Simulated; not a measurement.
Set up this calculation, as the native input.

```
Task                : relaxation of cell and atoms
Functional          : PBEsol0
Potentials or basis : built-in PAW
Cutoff              : 420 eV (not typed: the program's choice for these potentials)
k mesh              : 6 × 6 × 6
Occupations         : fermi-dirac, width 0.05 eV
Spin                : no spin polarisation
```

AgPt:

```
Pt Ag
1.0
     1.39767    0.80695    4.74650
    -1.39767    0.80695    4.74650
     0.00000   -1.61389    4.74650
Pt Ag
1 1
Direct
  0.50000 0.50000 0.50000
  0.00000 0.00000 0.00000
```

The cell comes from a database or a generator and needn't be the stable form of this composition.

These files were run (other wordings do the same):

input

```
crystal:
  lattice:
    - [1.3976728764, 0.8069468114, 4.7464981863]
    - [-1.3976728764, 0.8069468114, 4.7464981863]
    - [0.0, -1.6138936228, 4.7464981863]
  atoms:
    - { symbol: Pt, position: [0.5, 0.5, 0.5] }
    - { symbol: Ag, position: [0.0, 0.0, 0.0] }
hamiltonian:
  xc: { exchange: pbesol, correlation: pbesol, exx: { coeff: 0.25 } }
  pseudopotentials: { kind: paw }
kpoints:
  mp_grid: { grid: [6, 6, 6] }
scf:
  occupations: { method: fermi_dirac, width: 0.05 }
output:
  forces: true
  stress: true
  eigenvalues: true
  write_density: true
  write_potential: true
  elf: true
  volumetric_format: npy
relax:
  f_tol: 0.01
  max_steps: 40
  cell: { stress_tol: 0.05 }
```

Results of the run:

| Quantity | Value |
| --- | --- |
| Relaxed volume | 15.48 Å³/atom |
| Relaxed cell | a = 4.916 Å, b = 4.916 Å, c = 4.916 Å, α = 32.77°, β = 32.77°, γ = 32.77° |
| Space group after relaxing (to 0.05 Å) | R-3m (No. 166) |
| Energy gained by relaxing | 13.3 meV/atom |
| Ionic steps | 5 |
| Pressure after relaxing | 0.0 GPa |
| Band gap on the k mesh | none (metal or under the smearing width) |

Caveat: the k mesh is coarse (spacing up to 0.44 Å⁻¹), so the values aren't converged, least of all with exact exchange; the plane-wave basis is chosen anew once the cell has moved, so the energies of steps on either side of that aren't comparable; the PAW data sets come from PBE, with cores solved anew for the run's functional, which leaves a small shift of forces and pressure.

It took 4.8 min on 1 × NVIDIA H100 80GB HBM3 with 2 threads of AMD EPYC 7R13 Processor (Zen 3) (shared host), peak memory 2.5 GiB.
